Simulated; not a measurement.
**Be₁₂Fe: a ladder of calculations**

Cell of run 1: a computed structure from the Materials Project (it need not be an observed phase), taken as it stands.

Space group I4/mmm (No. 139); a = 7.1699, c = 4.1241 Å.

```
site  Wyckoff  site symmetry       x       y       z
 Be1       8f          ..2/m  0.2500  0.2500  0.7500
 Be5       8i           m2m.  0.0000  0.3467  0.0000
 Be9       8j           m2m.  0.5000  0.2865  0.0000
  Fe       2a          4/mmm  0.0000  0.0000  0.0000
```

One atom of each set is listed; the run and its k-mesh use a cell of 13 atoms with edges of 5.47, 5.47, 5.47 Å.

All runs are DFT with the program (plane waves and PAW, scalar-relativistic unless spin–orbit coupling is named, Γ-centred meshes, Fermi–Dirac smearing where given) in this cell. Start moments of run 1 as typed (μB): 3 on each Fe, none on the rest.

Run 1: PBE, with a start moment, atoms as given; 420 eV, 9×9×9 k-points, smearing 0.05 eV.
Run 2: r2SCAN, with a start moment, atoms as given; 500 eV, 9×9×9 k-points, smearing 0.05 eV.
Run 3: PBE, gradients read without the response of the cores, with a start moment, atoms as given; 420 eV, 9×9×9 k-points, smearing 0.05 eV.

```tsv
run	Be1 V_zz (η)	Be5 V_zz (η)	Be9 V_zz (η)	Fe V_zz (η)	absolute moment (μB)
1	-0.24 (0.61)	0.22 (0.37)	0.22 (0.80)	-1.84 (0.00)	0.0
2	0.22 (0.62)	-0.15 (0.74)	0.25 (0.57)	-4.52 (0.00)	2.8
3	?	?	?	?	?
```

V_zz in 10²¹ V/m².

(1) Estimate the row of run 3.

## Answers

(1) Be1: -0.24 (0.56); Be5: 0.23 (0.37); Be9: 0.23 (0.73); Fe: -1.79 (0.00); absolute moment (μB): 0.0. It lies nearest to run 1, from whose tensors on these sites it differs by 0.04 at most (largest principal value of the difference, on Fe). Taken one at a time, the functional (r2SCAN with its higher cutoff) moves the tensors on these sites by up to 2.69 (largest principal value of the change, on Fe), the response of the cores by 0.04 (Fe). On some sites the largest principal value moves to another axis from run to run, and the sign of V_zz can flip with it. The absolute moment differs between the runs, so they don't all stand in one spin state.

With these PAW files V_zz is typically within 2 to 3 % of all-electron values, but misses above 10 % occur on Fe. The magnetic order is the one that the run reached from its start moments, not necessarily the measured one. In run 2 the program didn't check the stability of the electronic state in full, so a lower one may lie near. In runs 1, 2, 3 there is no gap above 0.1 eV, so the gradients can move by 10 % or more with the k-mesh. In runs 1, 3 the start moments die out. In runs 1, 3 the atoms aren't at the calculated equilibrium (largest force 0.27, 0.27 eV/Å).

Cost: 3 timed runs behind this (inputs of 13 atoms) took 84 s to 3.3 min of wall time each, on one thread of Arm Neoverse V1. Launch command: `dft run input.yaml --threads 1 --pin off --max-ram 2560MiB --backend cpu --events-out ev --progress --plain --runs-dir out`. The hosts were shared, so the times are rough. The program was a development build.
